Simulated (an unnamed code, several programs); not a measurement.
A 4-atom cell of Rb2O2 (Immm) from a materials database, relaxed with r2SCAN in the unnamed code (plane waves, PAW): the symmetry is Immm (No. 71, orthorhombic); conventional cell a = 4.180 Å, b = 5.988 Å, c = 7.064 Å, 22.10 Å³ an atom. Rb has 6 O at 2.81–2.88 Å; O has 1 O at 1.51 Å and 6 Rb at 2.81–2.88 Å. The cell was then scaled with its shape and fractional coordinates held, which makes it stiffer than a relaxed compression. The values are computed, spin-unpolarised, and not measurements.

| V (Å³/atom) | E (meV/atom) |
| --- | --- |
| 20.775 | 10.84 |
| 21.438 | 2.55 |
| 22.101 | 0.00 |
| 23.427 | 8.70 |

Problem. Pass a cubic E = c₀ + c₁u + c₂u² + c₃u³, with u = V − 21.935 Å³, through these points.

Solution. c₀ = 0.15, c₁ = -1.832, c₂ = 5.800, c₃ = -0.4890 (meV and Å³).

Problem. Where is the minimum, and what bulk modulus follows?

Solution. dE/du = 0 at u = +0.161, so V₀ = 22.10 Å³. B = V₀ d²E/dV² = 22.10 × (2c₂ + 6c₃u) = 22.10 × 11.127 = 246 meV/Å³, and 1 meV/Å³ is 0.16022 GPa: 39 GPa. A third-order Birch-Murnaghan fit to all five points gives 22.10 Å³ and 39 GPa.

Problem. Predict the energy and the pressure at the withheld volume, 22.764 Å³.

Solution. With u = +0.829: E ≈ 2.34 meV and P = −dE/dV ≈ -1.09 GPa. The run gives 2.30 meV and, from its stress, -1.08 GPa.

Timing: 5 of the runs behind this (r2SCAN single point; inputs of 4 atoms) took 5.2 to 5.3 s of wall time each (median 5.3 s), on 2 threads of Arm Neoverse V2. Launch command: `dft run input.yaml --threads 2 --pin off --max-ram 2764MiB --backend cpu --events-out ev --progress --plain --runs-dir out`. The hosts were shared with other jobs. The unnamed code was a development build.
